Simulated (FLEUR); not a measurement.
Something may be wrong with this FLEUR MaX-R8.1 (later development tree) calculation of LiO.

File inp.xml:

```xml
<?xml version="1.0" encoding="UTF-8" standalone="no"?>
<fleurInput fleurInputVersion="0.39">
   <comment>
      LiO                                                                                                 
   </comment>
   <calculationSetup>
      <cutoffs Kmax="3.5" Gmax="17.5" GmaxXC="17.5" numbands="0"/>
      <scfLoop itmax="50" minDistance="0.00001" maxIterBroyd="15" imix="Anderson" alpha="0.05" precondParam="0.0" spinf="2.0" sdNocoIR="T"/>
      <coreElectrons ctail="T" frcor="F" kcrel="0" coretail_lmax="0"/>
      <xcFunctional name="pbe" relativisticCorrections="F"/>
      <magnetism jspins="1"/>
      <soc l_soc="F" theta="0.0" phi="0.0" spav="F"/>
      <expertModes spex="0" secvar="F"/>
      <geometryOptimization l_f="F" forcealpha="1.0" forcemix="BFGS" epsdisp="0.00001" epsforce="0.00001"/>
      <ldaU l_linMix="F" mixParam="0.05" spinf="1.0"/>
   </calculationSetup>
   <cell>
      <bzIntegration valenceElectrons="9.0" mode="hist" fermiSmearingEnergy="0.00183747">
         <kPointListSelection listName="mesh"/>
         <!-- k-points included here -->
         <xi:include xmlns:xi="http://www.w3.org/2001/XInclude" href="kpts.xml"> </xi:include>
      </bzIntegration>
      <!-- symmetry operations included here -->
      <xi:include xmlns:xi="http://www.w3.org/2001/XInclude" href="sym.xml"> </xi:include>
      <bulkLattice scale="1.0">
         <bravaisMatrix>
            <row-1>    4.7963535610958763     0.0000000000000000     0.0000000000000000</row-1>
            <row-2>    0.0000000000000000     4.7963535610958763     0.0000000000000000</row-2>
            <row-3>    0.0000000000000000     0.0000000000000000     4.7963535610958763</row-3>
         </bravaisMatrix>
      </bulkLattice>
   </cell>
   <atomSpecies>
      <species name="Oxygen (O)" element="O" atomicNumber="8">
         <mtSphere radius="1.9" gridPoints="635" logIncrement="0.017"/>
         <atomicCutoffs lmax="7" lnonsphr="5"/>
         <electronConfig flipSpins="F">
            <coreConfig>(1s1/2)</coreConfig>
            <valenceConfig>(2s1/2) (2p1/2) (2p3/2)</valenceConfig>
            <stateOccupation state="(2p1/2)" spinUp="0.666667" spinDown="0.666667"/>
            <stateOccupation state="(2p3/2)" spinUp="1.333333" spinDown="1.333333"/>
         </electronConfig>
         <energyParameters s="2" p="2" d="3" f="4"/>
         <lo type="SCLO" l="0" n="2" eDeriv="2"/>
         <lo type="SCLO" l="1" n="2" eDeriv="2"/>
         <lo type="SCLO" l="2" n="3" eDeriv="2"/>
      </species>
      <species name="Lithium (Li)" element="Li" atomicNumber="3">
         <mtSphere radius="1.9" gridPoints="635" logIncrement="0.015"/>
         <atomicCutoffs lmax="7" lnonsphr="5"/>
         <electronConfig flipSpins="F">
            <coreConfig></coreConfig>
            <valenceConfig>(1s1/2) (2s1/2)</valenceConfig>
            <stateOccupation state="(2s1/2)" spinUp="0.500000" spinDown="0.500000"/>
         </electronConfig>
         <energyParameters s="2" p="2" d="3" f="4"/>
         <lo type="SCLO" l="0" n="1" eDeriv="0"/>
         <lo type="SCLO" l="1" n="2" eDeriv="2"/>
         <lo type="SCLO" l="2" n="3" eDeriv="2"/>
      </species>
   </atomSpecies>
   <atomGroups>
      <atomGroup species="Oxygen (O)">
         <relPos label="                   1">.0000000000 .0000000000 .0000000000</relPos>
         <force calculate="T" relaxXYZ="TTT"/>
      </atomGroup>
      <atomGroup species="Lithium (Li)">
         <relPos label="                   2">1.000/2.000 1.000/2.000 1.000/2.000</relPos>
         <force calculate="T" relaxXYZ="TTT"/>
      </atomGroup>
   </atomGroups>
   <output dos="F" band="F" slice="F">
      <checks vchk="F" cdinf="F"/>
      <bandDOS minEnergy="-.5*Htr" maxEnergy="0.5*Htr" sigma="0.015" storeEVData="T"/>
      <vacuumDOS vacdos="F" integ="F" star="F" nstars="0" locx1="0.0" locy1="0.0" locx2="0.0" locy2="0.0" nstm="0" tworkf="0.0"/>
      <unfoldingBand unfoldBand="F" supercellX="1" supercellY="1" supercellZ="1"/>
      <plotting iplot="0" polar="F">
         <plot TwoD="T" vec1="  1.0  0.0  0.0" vec2="  0.0  1.0  0.0" vec3="  0.0  0.0  1.0" zero="  0.0  0.0  0.0" file="plot"/>
      </plotting>
      <chargeDensitySlicing numkpt="0" minEigenval="0.0" maxEigenval="0.0" nnne="0" pallst="F"/>
      <specialOutput eonly="F"/>
      <moessbauerParams electricFieldGradient="T" isomerShift="T" coreHyperfine="T" valenceHyperfine="T"/>
      <magneticCircularDichroism mcd="F" energyLo="-10.0" energyUp="0.0"/>
   </output>
  <!-- We include the file relax.xml here to enable relaxations (see documentation) -->
  <xi:include xmlns:xi="http://www.w3.org/2001/XInclude" href="relax.xml"> <xi:fallback/> </xi:include>
</fleurInput>
```

File crystal.txt:

```
LiO
&input cartesian=F /
2.5381210000  0.0000000000  0.0000000000
0.0000000000  2.5381210000  0.0000000000
0.0000000000  0.0000000000  2.5381210000
1.8897261246
1.0 1.0 1.0

2
8 0.0000000000  0.0000000000  0.0000000000
3 0.5000000000  0.5000000000  0.5000000000

&kpt div1=10 div2=10 div3=10 gamma=T /
```

Potentials or basis: all-electron, FLAPW.

Launch:

```console
$ inpgen -f crystal.txt -profile veryFastHighL
$ # inp.xml edited to the form shown
$ fleur_MPI
```

Output:

```text
Welcome to FLEUR        (www.flapw.de)
      MaX-Release 8.1          (www.max-centre.eu)
**************FLEUR-Error*****************
Error message: No kPointList named: mesh found.
Error from PE:0/1
*****************************************
 Last known location:
 Last timer:Initialization
 Timerstack:
 Timer:Total Run
 *****************************************
--------------------------------------------------------------------------
MPI_ABORT was invoked on rank 0 in communicator MPI_COMM_WORLD
  Errorcode: 1

NOTE: invoking MPI_ABORT causes Open MPI to kill all MPI processes.
You may or may not see output from other processes, depending on
exactly when Open MPI kills them.
--------------------------------------------------------------------------
```

Q: Diagnose the run.

A: The program refused the input. The input holds a flaw that was put in on purpose: k list named that isn't there.

A sound run on the same cell differs in these lines of the main input:
```diff
@@ -8 +8 @@
-      <scfLoop itmax="50" minDistance="0.00001" maxIterBroyd="15" imix="Anderson" alpha="0.05" precondParam="0.0" spinf="2.0" sdNocoIR="T"/>
+      <scfLoop itmax="60" minDistance="0.00001" maxIterBroyd="15" imix="Anderson" alpha="0.05" precondParam="0.0" spinf="2.0" sdNocoIR="T"/>
@@ -19 +19 @@
-         <kPointListSelection listName="mesh"/>
+         <kPointListSelection listName="default-1"/>
```
